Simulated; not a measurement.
# CdCo2O4: energies, forces and stress near the listed structure

A set of self-consistent runs on CdCo2O4 under moves of single atoms, random distortions, further strains and shifts, to map its energy surface near the listed cell.

Program: an electronic-structure code. Level of theory: DFT PBE, scalar-relativistic, plane waves, PAW. These are calculated values, not measurements.

### Step 1. The starting structure

The structure is cubic, space group Fd-3m (No. 227). Conventional cell: a = 8.360 Å, b = 8.360 Å, c = 8.360 Å, α = 90.00°, β = 90.00°, γ = 90.00°. Around Cd (site symmetry -43m) lie 4 O at 2.12 Å. Co (site symmetry -3m) is surrounded by 6 O at 1.93 Å. Around O (site symmetry 3m) lie 3 Co at 1.93 Å and 1 Cd at 2.12 Å.

Structure file:

```xyz
14
Lattice="0.0000 4.1800 4.1800 4.1800 0.0000 4.1800 4.1800 4.1800 0.0000" Properties=species:S:1:pos:R:3 pbc="T T T"
Cd    6.2700    6.2700    6.2700
Cd    4.1800    4.1800    4.1800
Co    3.1350    1.0450    3.1350
Co    1.0450    3.1350    3.1350
Co    1.0450    1.0450    1.0450
Co    3.1350    3.1350    1.0450
O     7.4920    7.4920    7.4920
O     5.4020    5.4020    2.9580
O     7.4920    5.0480    5.0480
O     5.0480    7.4920    5.0480
O     2.9580    2.9580    2.9580
O     5.0480    5.0480    7.4920
O     2.9580    5.4020    5.4020
O     5.4020    2.9580    5.4020
```

The structure comes from the Materials Project (structure only).

### Step 2. One atom moved

What differs from the listed cell: atom 5 (Co) moved by 0.09 Å.

Input file input.yaml:

```yaml
crystal:
  lattice:
    - [0.0, 4.1799880019, 4.1799880019]
    - [4.1799880019, 0.0, 4.1799880019]
    - [4.1799880019, 4.1799880019, 0.0]
  atoms:
    - { symbol: Cd, position: [0.75, 0.75, 0.75] }
    - { symbol: Cd, position: [0.5, 0.5, 0.5] }
    - { symbol: Co, position: [0.125, 0.625, 0.125] }
    - { symbol: Co, position: [0.625, 0.125, 0.125] }
    - { symbol: Co, position: [0.1222368342, 0.1433062726, 0.1170645705] }
    - { symbol: Co, position: [0.125, 0.125, 0.625] }
    - { symbol: O, position: [0.8961755625, 0.8961755625, 0.8961755625] }
    - { symbol: O, position: [0.3538244375, 0.3538244375, 0.9385266875] }
    - { symbol: O, position: [0.3114733125, 0.8961755625, 0.8961755625] }
    - { symbol: O, position: [0.8961755625, 0.3114733125, 0.8961755625] }
    - { symbol: O, position: [0.3538244375, 0.3538244375, 0.3538244375] }
    - { symbol: O, position: [0.8961755625, 0.8961755625, 0.3114733125] }
    - { symbol: O, position: [0.9385266875, 0.3538244375, 0.3538244375] }
    - { symbol: O, position: [0.3538244375, 0.9385266875, 0.3538244375] }
basis:
  ecutwfc: 420
kpoints:
  mp_grid: { grid: [6, 6, 6] }
hamiltonian:
  xc: pbe
scf:
  occupations: { method: gaussian, width: 0.02 }
output:
  forces: true
  stress: true
  eigenvalues: true
```

Started as:

```console
$ dft run input.yaml --threads 2 --pin off --max-ram 3584MiB --backend cpu --events-out ev --progress --plain --runs-dir out
```

The program printed, shortened:

```text
Warning: RAYON_NUM_THREADS=2 ignored (pool sized by the plan → 2); use --threads N
[...]
Pseudopotentials: kind: paw
Pseudopotential: Cd, paw, valence charge 20, recommended cutoff 420 eV (normal), Cd.paw
Pseudopotential: Co, paw, valence charge 17, recommended cutoff 420 eV (normal), Co.paw
Pseudopotential: O, paw, valence charge 6, recommended cutoff 420 eV (normal), O.paw
Functional definition: PBE
[...]
Crystal: 14 atoms, lattice volume = 146.068 Å³
Basis set: ecut = 420 eV, 2837 PW (Γ), exchange–correlation on 80×80×80 points (8 copies of the dense FFT grid, shifted against one another)
Bands: 94, of which v1, the nominal top of the filled ones, is band 78 counted from 1 (77 counted from 0)
Symmetry: 1 space group operations
Space group: P1 (ITA 1), of the structure as read, at distance tolerance 5.3e-5 Å
k-points: 112 of 216 (time reversal used)
[...]
SCF iter   1: F=—  HF=-41547.675734 eV  |F-HF|=—  |Δ(HF+E_count)|=         —  Δρ=4.31e-3  dr2=1.55e-2  ethr=1.77e-3  ⟨swp⟩=6.0  Hψ=35721  notcnv=0  defer=37
[...]
SCF iter  12: F=-41547.677187 eV  HF=-41547.677187 eV  |F-HF|=1.06e-8  |Δ(HF+E_count)|=   1.31e-8  Δρ=2.80e-6  dr2=8.34e-9  ethr=6.41e-11  ⟨swp⟩=8.0  Hψ=33052  notcnv=0
[...]
SCF converged after 12 iterations
Free energy (F): -41547.677187 eV
[...]
E sigma→0 (E₀):  -41547.677187 eV
Fermi energy:    12.766605 eV
[...]
--- Forces (eV/Å), atoms counted from 1 ---
  atom   1  Cd     0.00671833    -0.11872441     0.03501164
  atom   2  Cd     0.00992827    -0.10997906     0.04266953
  atom   3  Co     0.32966630     0.02286647     0.30311378
  atom   4  Co    -0.01715538     0.12934995    -0.01556552
  atom   5  Co    -1.18711382     1.06686133    -1.75511789
  atom   6  Co    -0.06389348     0.05225307    -0.02708568
  atom   7  O      0.01628552     0.01428819     0.01723710
  atom   8  O      0.14945927    -0.08191761     0.48145716
[...]
--- Stress (GPa, compression-positive) ---
        5.228147       0.068644       0.007972
        0.068644       5.161560       0.106125
        0.007972       0.106125       5.397213
  P = ⅓ Tr σ = 5.2623 GPa (52.623 kbar)
--- Band table (eV; the first three rows and the last of 112) ---
[...]
```

Run time: 2 min. Hardware: 2 threads of Arm Neoverse V1, shared host; peak memory 1.2 GiB.

### Step 3. Variant: mp_grid.grid [5, 5, 5], dispersion d3bj, occupations.method fermi_dirac, occupations.width 0.1

input.yaml, as its differences from that of step 2:

```diff
@@ -23,10 +23,11 @@
 kpoints:
-  mp_grid: { grid: [6, 6, 6] }
+  mp_grid: { grid: [5, 5, 5] }
 hamiltonian:
   xc: pbe
+  dispersion: d3bj
 scf:
-  occupations: { method: gaussian, width: 0.02 }
+  occupations: { method: fermi_dirac, width: 0.1 }
 output:
   forces: true
+  eigenvalues: true
   stress: true
-  eigenvalues: true
```

Started as:

```console
$ dft run input.yaml --threads 2 --pin off --max-ram 3584MiB --backend cpu --events-out ev --progress --plain --runs-dir out
```

The program printed, shortened:

```text
Warning: RAYON_NUM_THREADS=2 ignored (pool sized by the plan → 2); use --threads N
[...]
[... 5 set-up lines as earlier in the session ...]
[...]
Crystal: 14 atoms, lattice volume = 146.068 Å³
Basis set: ecut = 420 eV, 2837 PW (Γ), exchange–correlation on 80×80×80 points (8 copies of the dense FFT grid, shifted against one another)
Bands: 94, of which v1, the nominal top of the filled ones, is band 78 counted from 1 (77 counted from 0)
[... 2 set-up lines as earlier in the session ...]
k-points: 63 of 125 (time reversal used)
[...]
SCF converged after 12 iterations
Free energy (F): -41550.756673 eV
[...]
E sigma→0 (E₀):  -41550.746298 eV
Entropy (-TS):   -0.020749 eV (-1.482 meV/atom)
Fermi energy:    12.867459 eV
[...]
--- Forces (eV/Å), atoms counted from 1 ---
  atom   1  Cd     0.00688143    -0.11949443     0.03537195
  atom   2  Cd     0.01003054    -0.11081773     0.04303713
  atom   3  Co     0.32844166     0.02216013     0.30147891
  atom   4  Co    -0.01702400     0.13020278    -0.01654144
  atom   5  Co    -1.18361863     1.06360109    -1.74995936
  atom   6  Co    -0.06436729     0.05324370    -0.02676778
  atom   7  O      0.01504849     0.01228407     0.01614764
  atom   8  O      0.14597149    -0.08246141     0.48378220
[...]
--- Stress (GPa, compression-positive) ---
        1.856502       0.068897       0.005867
        0.068897       1.791257       0.106496
        0.005867       0.106496       2.025850
  P = ⅓ Tr σ = 1.8912 GPa (18.912 kbar)
--- Band table (eV; the first three rows and the last of 63) ---
[...]
```

It took 72 s on 2 threads of Arm Neoverse V1, shared host; peak memory 0.86 GiB.

| run | ending | energy change | pressure (GPa) | gap (eV) | force (eV/Å) | cycles | time |
| --- | --- | --- | --- | --- | --- | --- | --- |
| step 2 | converged | 0 | 5.3 | 0.68 | 2.37 | 12 | 2 min |
| variant | converged | -219.2 meV/atom (σ→0) (offset of the dispersion model) | 1.9 | 0.70 | 2.37 | 12 | 72 s |

Changing the k-point mesh, dispersion term and smearing moves the energy by -219.2 meV/atom (σ→0 values), and the pressure goes from 5.3 to 1.9 GPa. More than one kind of setting changed, and this run alone doesn't tell their shares apart. Cost: 72 s against 2 min.

### Step 4. Forces of step 2

Sizes of the forces (eV/Å): Cd1 0.12, Cd2 0.12, Co3 0.45, Co4 0.13, Co5 2.37, Co6 0.09, O7 0.03, O8 0.51, O9 0.28, O10 0.37, O11 0.03, O12 0.33, O13 0.35, O14 0.35.

### Step 5. A change within a subgroup

Against the listed cell: strain xx, yy, zz, yz, xz, xy = -4.4, -4.4, +4.6, +0.0, +0.0, +0.0 %; atoms moved by 0.15 Å root mean square, at most 0.21 Å.

Input file input.yaml:

```yaml
crystal:
  lattice:
    - [0.0, 3.9945219343, 4.3707208544]
    - [3.9945219343, 0.0, 4.3707208544]
    - [3.9945219343, 3.9945219343, 0.0]
  atoms:
    - { symbol: Cd, position: [0.7605317636, 0.7605317636, 0.7394682364] }
    - { symbol: Cd, position: [0.5105317636, 0.5105317636, 0.4894682364] }
    - { symbol: Co, position: [0.1442178255, 0.6379572139, 0.0990605682] }
    - { symbol: Co, position: [0.6379572139, 0.1442178255, 0.1187643925] }
    - { symbol: Co, position: [0.1312356075, 0.1509394318, 0.1057821745] }
    - { symbol: Co, position: [0.1509394318, 0.1312356075, 0.6120427861] }
    - { symbol: O, position: [0.8547288471, 0.9028557023, 0.9206707477] }
    - { symbol: O, position: [0.3350488923, 0.3646597553, 0.9482816153] }
    - { symbol: O, position: [0.3017183847, 0.8979902629, 0.8853402447] }
    - { symbol: O, position: [0.8979902629, 0.3017183847, 0.9149511077] }
    - { symbol: O, position: [0.3646597553, 0.3350488923, 0.3520097371] }
    - { symbol: O, position: [0.9028557023, 0.8547288471, 0.3217447029] }
    - { symbol: O, position: [0.9282552971, 0.3293292523, 0.3952711529] }
    - { symbol: O, position: [0.3293292523, 0.9282552971, 0.3471442977] }
basis:
  ecutwfc: 420
kpoints:
  mp_grid: { grid: [6, 6, 6] }
hamiltonian:
  xc: pbe
scf:
  occupations: { method: gaussian, width: 0.02 }
output:
  forces: true
  stress: true
  eigenvalues: true
  populations: true
```

Started as:

```console
$ dft run input.yaml --threads 2 --pin off --max-ram 3584MiB --backend cpu --events-out ev --progress --plain --runs-dir out
```

The program printed, shortened:

```text
Warning: RAYON_NUM_THREADS=2 ignored (pool sized by the plan → 2); use --threads N
[...]
[... 5 set-up lines as earlier in the session ...]
[...]
Crystal: 14 atoms, lattice volume = 139.480 Å³
Basis set: ecut = 420 eV, 2751 PW (Γ), exchange–correlation on 80×80×80 points (8 copies of the dense FFT grid, shifted against one another)
Bands: 94, of which v1, the nominal top of the filled ones, is band 78 counted from 1 (77 counted from 0)
Symmetry: 4 space group operations
Space group: I41 (ITA 80), of the structure as read, at distance tolerance 5.2e-5 Å
k-points: 36 of 216 (time reversal used)
[...]
  atom   3  Co     1.68275209    -0.09898279    -2.66009924
  atom   4  Co    -1.68275209     0.09898279    -2.66009924
  atom   5  Co     0.09898279     1.68275209    -2.66009924
  atom   6  Co    -0.09898279    -1.68275209    -2.66009924
  atom   7  O     -1.54377616     0.74260252     2.13987863
  atom   8  O     -3.19979255    -0.72701436     1.28019485
[...]
--- Stress (GPa, compression-positive) ---
       38.057121       0.000001       0.000000
       -0.000001      38.057121      -0.000000
        0.000000      -0.000000       9.202897
  P = ⅓ Tr σ = 28.4390 GPa (284.390 kbar)
--- Band table (eV; the first three rows and the last of 36) ---
[...]
--- Löwdin populations: 14 sites ---
  site symbol       q [e]
     0     Cd     18.5266
     1     Cd     18.5266
     2     Co     15.9540
     3     Co     15.9540
     4     Co     15.9540
     5     Co     15.9540
     6      O      6.8347
     7      O      6.7613
     8      O      6.7613
     9      O      6.7613
    10      O      6.7613
    11      O      6.8347
    12      O      6.8347
    13      O      6.8347
  spilling = 0.004787 (of n_electrons = 156.000000)
```

Wall time 41 s (2 threads of Arm Neoverse V1, shared host); peak memory 0.65 GiB.

Per atom:

| atom | Löwdin electrons |
| --- | --- |
| Cd1 | 18.53 |
| Cd2 | 18.53 |
| Co3 | 15.95 |
| Co4 | 15.95 |
| Co5 | 15.95 |
| Co6 | 15.95 |
| O7 | 6.83 |
| O8 | 6.76 |
| O9 | 6.76 |
| O10 | 6.76 |
| O11 | 6.76 |
| O12 | 6.83 |
| O13 | 6.83 |
| O14 | 6.83 |

The Löwdin counts miss 0.75 of the 156 electrons, which the atomic orbitals do not span, so they are no charges.

### Step 6. Random moves and strain, cell strained

What differs from the listed cell: strain xx, yy, zz, yz, xz, xy = -0.3, +4.3, +1.1, -3.0, +0.4, -1.1 %; atoms moved by 0.10 Å root mean square, at most 0.16 Å.

Input file input.yaml:

```yaml
crystal:
  lattice:
    - [-0.0256233265, 4.2358326416, 4.099481433]
    - [4.1870939815, -0.1693731138, 4.2432312204]
    - [4.1247703604, 4.3172588079, -0.1070494927]
  atoms:
    - { symbol: Cd, position: [0.7627009934, 0.7425286867, 0.7428038071] }
    - { symbol: Cd, position: [0.5027691467, 0.5037763266, 0.4813288938] }
    - { symbol: Co, position: [0.0918790915, 0.6357787391, 0.1419510056] }
    - { symbol: Co, position: [0.597690113, 0.1252811013, 0.135144766] }
    - { symbol: Co, position: [0.121391138, 0.1118528331, 0.1196949608] }
    - { symbol: Co, position: [0.1246232047, 0.1197332385, 0.6247260758] }
    - { symbol: O, position: [0.9085583732, 0.8910487535, 0.9153024117] }
    - { symbol: O, position: [0.3632359478, 0.351989504, 0.935452516] }
    - { symbol: O, position: [0.3216587484, 0.8957198196, 0.8921432543] }
    - { symbol: O, position: [0.9069614786, 0.3187520415, 0.8861240982] }
    - { symbol: O, position: [0.3544009942, 0.3599871346, 0.3520756287] }
    - { symbol: O, position: [0.8873884559, 0.8891779348, 0.3104924484] }
    - { symbol: O, position: [0.9442910581, 0.3755290453, 0.3446581432] }
    - { symbol: O, position: [0.3624500603, 0.9288436454, 0.3681031866] }
basis:
  ecutwfc: 420
kpoints:
  mp_grid: { grid: [6, 6, 6] }
hamiltonian:
  xc: pbe
scf:
  occupations: { method: gaussian, width: 0.02 }
output:
  forces: true
  stress: true
  eigenvalues: true
```

Started as:

```console
$ dft run input.yaml --threads 2 --pin off --max-ram 3584MiB --backend cpu --events-out ev --progress --plain --runs-dir out
```

The program printed, shortened:

```text
Warning: RAYON_NUM_THREADS=2 ignored (pool sized by the plan → 2); use --threads N
[...]
[... 5 set-up lines as earlier in the session ...]
[...]
Crystal: 14 atoms, lattice volume = 153.474 Å³
Basis set: ecut = 420 eV, 2971 PW (Γ), exchange–correlation on 80×80×80 points (8 copies of the dense FFT grid, shifted against one another)
Bands: 94, of which v1, the nominal top of the filled ones, is band 78 counted from 1 (77 counted from 0)
[... 1 set-up line as earlier in the session ...]
Space group: P1 (ITA 1), of the structure as read, at distance tolerance 5.4e-5 Å
k-points: 112 of 216 (time reversal used)
[...]
SCF converged after 16 iterations
Free energy (F): -41546.066792 eV
[...]
E sigma→0 (E₀):  -41546.066792 eV
Fermi energy:    11.853676 eV
[...]
--- Forces (eV/Å), atoms counted from 1 ---
  atom   1  Cd     0.23325723     0.41304146     0.14402917
  atom   2  Cd     0.94973521     1.18513161     0.14520586
  atom   3  Co    -3.23673664     1.94303013     3.07906478
  atom   4  Co    -0.49029017     1.18600642     2.72900746
  atom   5  Co     1.58548152     0.35584580     1.72416710
  atom   6  Co     1.10612527     0.74853058     0.88000726
  atom   7  O     -0.91420137    -2.53862317    -1.29817826
  atom   8  O     -0.07758964    -0.31400375    -0.85571726
[...]
--- Stress (GPa, compression-positive) ---
        3.809926       2.334952       0.313593
        2.334952      -4.575283       5.695807
        0.313593       5.695808       0.765033
  P = ⅓ Tr σ = -0.0001 GPa (-0.001 kbar)
--- Band table (eV; the first three rows and the last of 112) ---
[...]
```

It took 2.6 min on 2 threads of Arm Neoverse V1, shared host; peak memory 1.3 GiB.

### Step 7. Results

```
step                                    case  energy (meV/atom)  pressure (GPa)  largest force (eV/Å)  gap on the mesh (eV)
                    listed cell, run earlier                  0             5.0                  0.03                  0.78
   2                          one atom moved               +7.6             5.3                  2.37                  0.68
   5              a change within a subgroup             +321.2            28.4                  3.52                  0.24
   6  random moves and strain, cell strained             +122.7             0.0                  4.87                  0.35
```

Energies are counted from the listed cell, with the smearing taken to zero. 

The listed cell carries 5.0 GPa and forces up to 0.03 eV/Å at this level, so it is not this functional's equilibrium. No comparable point lies below the listed cell. The costliest is step 5, at 321 meV/atom. Among the distorted cells of the listed formula and level the largest force, 4.87 eV/Å, acts on Co3 in step 6. Among the distorted cells of the listed formula and level the gap runs from 0.24 eV to 0.68 eV.

The gaps are Kohn-Sham values of a semilocal functional, not quasiparticle or optical gaps. Such gaps usually fall short of the measured ones.
